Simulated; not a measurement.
The system is EuGe3Ir.

```
Ir Eu Ge
1.0
    -2.23615    2.23615    5.06737
     2.23615   -2.23615    5.06737
     2.23615    2.23615   -5.06737
Ir Eu Ge
1 1 3
Direct
  0.34772 0.34772 0.00000
  0.00035 0.00035 0.00000
  0.58438 0.58438 0.00000
  0.74508 0.24508 0.50000
  0.24508 0.74508 0.50000
```

The cell is a database's computed one.

- Program: an electronic-structure code
- Task: relaxation of cell and atoms
- Functional: PBEsol
- Potentials or basis: built-in PAW
- Cutoff: 420 eV (not typed: the program's choice for these potentials)
- k mesh: 8 × 8 × 8
- Occupations: fermi-dirac, width 0.05 eV
- Spin: collinear spin, ferromagnetic start
- Starting moments: [0.6, 7.0, 0.0, 0.0, 0.0] μB

At the start: volume 20.27 Å³/atom.

Task: How do energy, volume and symmetry change on relaxing?

Result: It ends after 6 steps and the volume is 19.26 Å³/atom (-5.0 %); space group I4mm (No. 107, to 0.05 Å); moment 6.71 μB per cell.

The path:
```csv
step,energy change (eV),largest force (eV/Å),volume (Å³)
1,0.0000,0.1427,101.36
2,-0.0699,0.0508,94.32
3,-0.0831,0.0129,96.49
4,-0.0833,0.0048,96.37
5,-0.0833,0.0007,96.29
6,-0.0815,0.0007,96.29
```

Final structure:
```
Ir Eu Ge
1.0
    -2.19380    2.19380    5.00204
     2.19380   -2.19380    5.00204
     2.19380    2.19380   -5.00204
Ir Eu Ge
1 1 3
Direct
  0.34856 0.34856 0.00000
  0.00249 0.00249 0.00000
  0.58564 0.58564 0.00000
  0.74296 0.24296 0.50000
  0.24296 0.74296 0.50000
```

Caveat: the plane-wave basis is chosen anew once the cell has moved, so the energies of steps on either side of that aren't comparable; without U or exact exchange the f levels are misplaced, which can close gaps and shift moments and volumes; the PAW data sets come from PBE, with cores solved anew for the run's functional, which leaves a small shift of forces and pressure.

Run time: the PBEsol cell relaxation behind this (5 atoms in its input) took 3.5 min (wall time) on 2 threads of Intel Xeon 6975P-C (Granite Rapids), with a peak memory of 0.79 GiB. The command was `dft run input.yaml --threads 2 --pin off --max-ram 5632MiB --backend cpu --events-out ev --progress --plain --runs-dir out`. The host was shared, and the program was a development build.
